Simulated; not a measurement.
## Relaxing YSn₂

Computed with DFT PBE, scalar-relativistic, plane waves, PAW. Cutoff 420 eV, Γ-centred k mesh, Gaussian smearing, no spin polarisation in the final step.

This is the end of a relaxation of cell and atoms.

```yaml
crystal:
  lattice:
    - [2.21945, -8.22828, 0.00000]
    - [2.21945, 8.22828, 0.00000]
    - [0.00000, 0.00000, 4.35952]
  atoms:
    - { symbol: Y, position: [0.59906, 0.40094, 0.75000] }
    - { symbol: Y, position: [0.40094, 0.59906, 0.25000] }
    - { symbol: Sn, position: [0.93692, 0.06308, 0.75000] }
    - { symbol: Sn, position: [0.06308, 0.93692, 0.25000] }
    - { symbol: Sn, position: [0.24964, 0.75036, 0.75000] }
    - { symbol: Sn, position: [0.75036, 0.24964, 0.25000] }
```

Formation energies are uncorrected and refer to the elements' standard structures at the same level.

(1) What space group does it have?

(2) How far does it lie from the elements in energy?

(3) Is it a metal?

Results:

(1) Cmcm (No. 63). Conventional cell: a = 4.439 Å, b = 16.457 Å, c = 4.360 Å. Y has 10 Sn at 3.17–3.47 Å; Sn on Wyckoff site c (2 atoms of the primitive cell) is coordinated by 2 Sn at 3.01 Å, 4 Y at 3.17 Å, 2 Y at 3.47 Å and 4 Sn at 3.77–3.80 Å; around Sn on Wyckoff site c (2 atoms of the primitive cell) lie 4 Sn at 3.11 Å, 4 Y at 3.31–3.33 Å and 4 Sn at 3.77–3.80 Å.

(2) -0.61 eV/atom.

(3) Yes, bands cross the Fermi level on the 10×10×6 mesh.

The final run used a 10×10×6 mesh on its 6-atom cell and 0.10 eV smearing. For metals, differences of a few meV/atom aren't resolved.

Cost: 2 runs of about 14 core-minutes in all, on Arm Neoverse N1 (shared hosts).